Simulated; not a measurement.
A (001) slab of MoP (P-6m2 (No. 187)), 7 planes, outer planes Mo (top) and Mo (bottom), with 7 atoms (Mo4P3) in a surface cell of A = 8.903 Å², as cut from the bulk:

```xyz
7
Lattice="3.2062 0.0000 0.0000 -1.6031 2.7767 0.0000 0.0000 0.0000 24.5224" Properties=species:S:1:pos:R:3 pbc="T T T"
Mo    0.0000    0.0000    7.5000
P     0.0000    1.8511    9.0871
Mo    0.0000    0.0000   10.6741
P     0.0000    1.8511   12.2612
Mo    0.0000    0.0000   13.8483
P     0.0000    1.8511   15.4353
Mo    0.0000    0.0000   17.0224
```

The calculation used an electronic-structure code, DFT PBEsol, scalar-relativistic, plane waves, PAW. Cutoff 420 eV; k points 12×12×1 on the computed 7-atom cell (Γ-centred); Gaussian smearing, width 0.10 eV; no spin polarisation. The cell repeats along c with a dipole correction in the vacuum.

The relaxed slab holds 3 formula units of MoP and 1 further Mo. Against those formula units in the bulk and the further Mo in its standard state it lies 3.898 eV higher. The formation energy of MoP from the standard states is -1.527 eV a formula unit (uncorrected, no zero-point or thermal terms).

Question: Over what range can the chemical potential of Mo vary, and what is the surface energy at both ends?

Answer: In contact with the bulk, μ(Mo) + μ(P) is fixed. With Δμ counted from the standard states, Δμ(Mo) ≤ 0 keeps elemental Mo from forming, and Δμ(P) ≤ 0 requires Δμ(Mo) ≥ ΔH = -1.527 eV. Other compounds of Mo and P can narrow this range. Then γ, the mean of both faces, = [3.898 eV − 1.00·Δμ(Mo)]/(2A). At the Mo-rich end (Δμ = 0): 3.898/(2 × 8.903) × 16.02 = 3.51 J/m². At the Mo-poor end: (3.898 + 1.527)/(2 × 8.903) × 16.02 = 4.88 J/m².

Question: How does its energy depend on growth conditions?

Answer: It carries an excess of Mo, so its energy falls by 0.90 J/m² for each eV that μ(Mo) rises: Mo-rich conditions lower it; whether it appears depends on the other terminations.

Timing: 6 of the runs behind this took 0.53 to 62 s of wall time each (median 8.9 s), on 1 to 4 threads of Arm Neoverse V1 or Intel Xeon 6975P-C (Granite Rapids), where recorded. For example: PBEsol single point (2 runs, 2 to 7 atoms), 1.9 to 12 s each on one thread; PBEsol relaxation (7 atoms), 42 s on one thread; PBEsol cell relaxation (2 atoms), 62 s on one thread. Each time covers all that its run computed. Some hosts were shared, and the program was a development build.
